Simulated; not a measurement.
Crystal: PbO (Litharge).

```
Pb O
1.0
     3.99000    0.00000    0.00000
     0.00000    3.99000    0.00000
     0.00000    0.00000    5.01000
Pb O
2 2
Cartesian
  1.9950 0.0000 3.8076
  0.0000 1.9950 1.2024
  1.9950 1.9950 0.0000
  0.0000 0.0000 0.0000
```

| Item | Value |
| --- | --- |
| Program | unnamed code |
| Task | relaxation of cell and atoms |
| Functional | LDA |
| Potentials or basis | built-in PAW |
| Cutoff | 420 eV (not typed: the program's choice for these potentials) |
| k mesh | 7 × 7 × 6 |
| Occupations | fermi-dirac, width 0.05 eV |
| Spin | no spin polarisation |

At the start: volume 19.94 Å³/atom.

Q: How do energy, volume and symmetry change on relaxing?

A: It ends after 8 steps and the volume is 19.04 Å³/atom (-4.5 %); space group P4/nmm (No. 129, to 0.05 Å).

Step by step:
| step | energy change (eV) | largest force (eV/Å) | volume (Å³) |
| --- | --- | --- | --- |
| 1 | 0.0000 | 0.6047 | 79.76 |
| 2 | -0.0172 | 0.7076 | 76.91 |
| 3 | -0.0480 | 0.0290 | 76.20 |
| 4 | -0.0472 | 0.0023 | 76.54 |
| 5 | -0.0473 | 0.0009 | 76.54 |
| 6 | -0.0402 | 0.0009 | 76.54 |
| 7 | -0.0414 | 0.0004 | 76.17 |
| 8 | -0.0404 | 0.0004 | 76.17 |

Final structure:
```cif
data_structure
_symmetry_space_group_name_H-M 'P 1'
_symmetry_Int_Tables_number 1
_cell_length_a 3.9436
_cell_length_b 3.9436
_cell_length_c 4.8980
_cell_angle_alpha 90.000
_cell_angle_beta 90.000
_cell_angle_gamma 90.000
_cell_volume 76.17
loop_
_atom_site_label
_atom_site_type_symbol
_atom_site_fract_x
_atom_site_fract_y
_atom_site_fract_z
_atom_site_occupancy
Pb1 Pb 0.50000 0.00000 0.75943 1
Pb2 Pb 0.00000 0.50000 0.24057 1
O1 O 0.50000 0.50000 0.00000 1
O2 O 0.00000 0.00000 0.00000 1
```

Caveat: the plane-wave basis is chosen anew once the cell has moved, so the energies of steps on either side of that aren't comparable; the pressure holds a Pulay correction of +0.4 GPa for the finite cutoff; the PAW data sets come from PBE, with cores solved anew for the run's functional, which leaves a small shift of forces and pressure.

The LDA cell relaxation behind this (4 atoms in its input) took 30 s of wall time on 2 threads of Intel Xeon at 2.5 GHz (Skylake/Cascade Lake), with a peak memory of 0.4 GiB. Launch command: `dft run input.yaml --threads 2 --pin off --max-ram 5632MiB --backend cpu --events-out ev --progress --plain --runs-dir out`. The host was shared, and the program was a development build.
